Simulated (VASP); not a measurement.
Mn3B4:

```xyz
7
Lattice="-1.4800 1.5160 6.4300 1.4800 -1.5160 6.4300 1.4800 1.5160 -6.4300" Properties=species:S:1:pos:R:3 pbc="T T T"
Mn    0.0000    0.0000    4.0380
Mn    0.0000    0.0000    8.8220
Mn    0.0000    1.5160    0.0000
B     1.4800    0.0000    0.7330
B     0.0000    1.5160    5.6970
B     0.0000    0.0000    1.6589
B     0.0000    0.0000   11.2011
```

```yaml
Program: VASP 6.6.1
Task: relaxation of cell and atoms
Functional: PBE
Potentials_or_basis: VASP PAW PBE potentials, release 64 (Mn_pv, B)
Cutoff: 520 eV
k_mesh: 10 × 10 × 10
Occupations: gaussian, width 0.1 eV
Spin: collinear spin, ferromagnetic start
Starting_moments: "[4.0, 4.0, 4.0, 0.0, 0.0, 0.0, 0.0] μB"
```

At the start: pressure 1.7 GPa; volume 8.24 Å³/atom.

**Question.** How do energy, volume and symmetry change on relaxing?

**Answer.** Over 12 steps the energy falls by 140.1 meV/atom and the volume is 8.01 Å³/atom (-2.8 %); space group Immm (No. 71, to 0.05 Å); moment 5.43 μB per cell.

Step by step:
```tsv
step	energy change (eV)	largest force (eV/Å)	pressure (GPa)	volume (Å³)
1	0.0000	6.0735	1.74	57.71
2	-0.0701	3.0445	-1.61	58.40
3	-0.7165	1.4761	-4.47	58.01
4	-0.7185	1.4834	-4.31	58.00
5	-0.7191	1.4904	-4.24	57.99
6	-0.9197	0.7767	-0.76	56.43
7	-0.9584	0.2553	2.40	55.44
8	-0.9748	0.1424	-1.04	56.23
9	-0.9748	0.1382	-0.98	56.22
10	-0.9807	0.0561	-0.11	56.07
11	-0.9809	0.0562	0.10	56.04
12	-0.9810	0.0067	-0.04	56.07
```

Final structure:
```
Mn B
1.0
    -1.47789    1.48513    6.38684
     1.47789   -1.48513    6.38684
     1.47789    1.48513   -6.38684
Mn B
3 4
Direct
  0.31350 0.31350 0.00000
  0.68650 0.68650 0.00000
  0.50000 0.00000 0.50000
  0.06716 0.56716 0.50000
  0.93284 0.43284 0.50000
  0.14238 0.14238 0.00000
  0.85762 0.85762 0.00000
```

Cost: the PBE cell relaxation behind this (7 atoms in its input) took 24 min of wall time on 8 MPI ranks of Intel Xeon 6975P-C (Granite Rapids). Command: `mpirun -np 8 vasp_std > vasp.out`. The host was shared, so the time is rough.
